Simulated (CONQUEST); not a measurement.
The system is ScF3.

```
Sc F
1.0
     4.01245    0.00000    0.00000
     0.00000    4.01245    0.00000
     0.00000    0.00000    4.01245
Sc F
1 3
Direct
  0.00000 0.00000 0.00000
  0.50000 0.00000 0.00000
  0.00000 0.50000 0.00000
  0.00000 0.00000 0.50000
```

* Program: CONQUEST 1.3
* Task: single point
* Functional: PBE
* Potentials or basis: PseudoDojo NC PBE, SZP, grid cutoff 150 Ha
* k mesh: 7 × 7 × 7
* Occupations: fermi-dirac, width 0.05 eV
* Spin: no spin polarisation

On this cell: pressure 4.5 GPa; largest force zero by symmetry; band gap on the k mesh 5.84 eV, indirect (least direct gap 6.30 eV).

The same run follows on a disturbed copy (atoms moved at random, drawn with an rms of 0.05 Å):

```
CELL_PARAMETERS angstrom
4.01245 0.00000 0.00000
0.00000 4.01245 0.00000
0.00000 0.00000 4.01245
ATOMIC_POSITIONS crystal
Sc 0.00862 0.99597 0.00263
F 0.51843 0.00148 0.99940
F 0.00044 0.51267 0.98733
F 0.99442 0.00562 0.50206
```

Problem. What changes?

Solution. The energy moves by +12.1 meV/atom; pressure 4.5 GPa; largest force 0.873 eV/Å; band gap on the k mesh 5.86 eV, indirect (least direct gap 6.33 eV).

Forces in eV/Å, atoms in the order of the input:
```
Sc   0.405  0.682 -0.004
F   -0.796  0.083  0.040
F    0.145 -0.857  0.082
F    0.179  0.062 -0.080
```

Stress tensor (GPa, compression positive):
```
 4.52 -0.04  0.01
-0.04  4.80  0.01
 0.01  0.01  4.30
```

The forces don't sum to zero, so they hold noise of the program's grid.

Caveats: the atomic basis is small; an odd mesh through Γ misses points on the zone boundary, where band edges often lie; the basis of atomic orbitals isn't converged, which shifts pressures, moduli and gaps.

Of two timed runs behind this (PBE single point), the shorter took 30 s of wall time and the longer 32 s, on one thread of Intel Xeon Platinum 8488C (Sapphire Rapids). Launch command: `Conquest`. The hosts were shared with other jobs, which can slow a run.
